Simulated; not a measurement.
# Structures of WN2: which is lowest?

Plane-wave DFT with scalar-relativistic PAW potentials, cutoff 420 eV, Γ-centred meshes chosen by cell and gap, Gaussian smearing with energies taken to zero width. Every cell was relaxed (cell and atoms) in a run of its own, within the symmetry of its start. Functional: PBE+D3(BJ).

Relaxed structures (starts from databases or built by putting these elements on another compound's sites):
A. P-6m2, 3 atoms in the computed cell, a = 2.905 Å, c = 3.901 Å; sites (symmetry × multiplicity) W -6m2 × 1, N 3m. × 2; start: database
B. Fd-3m, 6 atoms in the computed cell, a = 8.536 Å; sites (symmetry × multiplicity) W -43m × 8, N .-3m × 16; start: database
C. R-3m, 3 atoms in the computed cell, a = 3.006 Å, c = 14.233 Å; sites (symmetry × multiplicity) W -3m × 3, N 3m × 6; start: database

**Question.** Rank them by energy. Could pressure change the order?

**Answer.**
| structure | group | E − E(lowest) (meV/atom) | V (Å³/atom) | gap on mesh (eV) |
| --- | --- | --- | --- | --- |
| A | P-6m2 | 0.0 | 9.50 | 1.13 |
| B | Fd-3m | 200 | 25.92 | 0.74 |
| C | R-3m | 493 | 12.37 | 0.13 |

A is lowest, 200 meV/atom under B. The lowest is also the densest of these, so pressure wouldn't bring one of the others in at first order. Other structures may lie lower than all of these, and vibrations aren't counted.

Spin-orbit coupling is left out, which matters for the bands of heavy elements.

Run times: 3 timed runs behind this (PBE+D3(BJ) cell relaxation; inputs of 3 to 6 atoms) needed 12 to 66 s of wall time each, on 1 to 2 threads of various Arm Neoverse and Intel Xeon processors. Launch command of the longest: `dft run input.yaml --threads 1 --pin off --max-ram 2560MiB --backend cpu --events-out ev --progress --plain --runs-dir out`. The hosts were shared, and the program was a development build.
